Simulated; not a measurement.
## What moves the field gradients of ZrO2?

Cell of run 1: a structure deposited in the COD, taken as it stands.

Space group Pca2_1 (No. 29); a = 5.2600, b = 5.0680, c = 5.0770 Å.

| site | Wyckoff | site symmetry | x | y | z |
| --- | --- | --- | --- | --- | --- |
| Zr | 4a | 1 | 0.9700 | 0.7330 | 0.7500 |
| O5 | 4a | 1 | 0.6390 | 0.9320 | 0.8940 |
| O9 | 4a | 1 | 0.7710 | 0.4630 | 0.0000 |

One atom of each set is listed.

Relaxed positions (PBE, cell held):

Zr (0.9690, 0.7329, 0.7535)
O5 (0.6315, 0.9287, 0.8894)
O9 (0.7672, 0.4610, 0.0011)

All runs are DFT with the program (plane waves and PAW, scalar-relativistic unless spin–orbit coupling is named, Γ-centred meshes, Fermi–Dirac smearing where given) in this cell.

Run 1: PBE, atoms as given; 420 eV, 4×5×5 k-points, smearing 0.02 eV.
Run 2: PBE, atoms relaxed; 420 eV, 4×5×5 k-points, smearing 0.02 eV.
Run 3: r2SCAN, at the relaxed atoms; 500 eV, 4×5×5 k-points, smearing 0.02 eV.
Run 4: LDA, at the relaxed atoms; 420 eV, 4×5×5 k-points, smearing 0.02 eV.

```csv
run,Zr V_zz (η),O5 V_zz (η),O9 V_zz (η)
1,-4.35 (0.88),-2.35 (0.61),2.00 (0.13)
2,4.42 (0.82),-2.53 (0.65),2.09 (0.23)
3,4.49 (0.82),-2.62 (0.66),2.22 (0.22)
4,?,?,?
```

V_zz in 10²¹ V/m².

Problem. Estimate the row of run 4.

Solution. Zr: 4.50 (0.82); O5: -2.31 (0.82); O9: 2.11 (0.20). It lies nearest to run 2, from whose tensors on these sites it differs by 0.26 at most (largest principal value of the difference, on O5). Taken one at a time, the positions of the atoms (as given or relaxed) move the tensors on these sites by up to 1.49 (largest principal value of the change, on Zr), the functional (between the two that differ most) by 0.33 (O5). On some sites the largest principal value moves to another axis from run to run, and the sign of V_zz can flip with it.

Without spin–orbit coupling (the program notes it for Zr) the gradients can shift by some per cent, and by up to a factor of two, as the program warns. The cell isn't the equilibrium one in runs 1, 2, 4 (calculated pressure 6, 6, -7 GPa), and the entry's cell may itself be off.

Timing: 4 timed runs behind this (inputs of 12 atoms) needed 32 s to 1.7 min of wall time each, on one thread of Arm Neoverse V1. Launch command: `dft run input.yaml --threads 1 --pin off --max-ram 2560MiB --backend cpu --events-out ev --progress --plain --runs-dir out`. The hosts were shared, so the times are rough. The program was a development build.
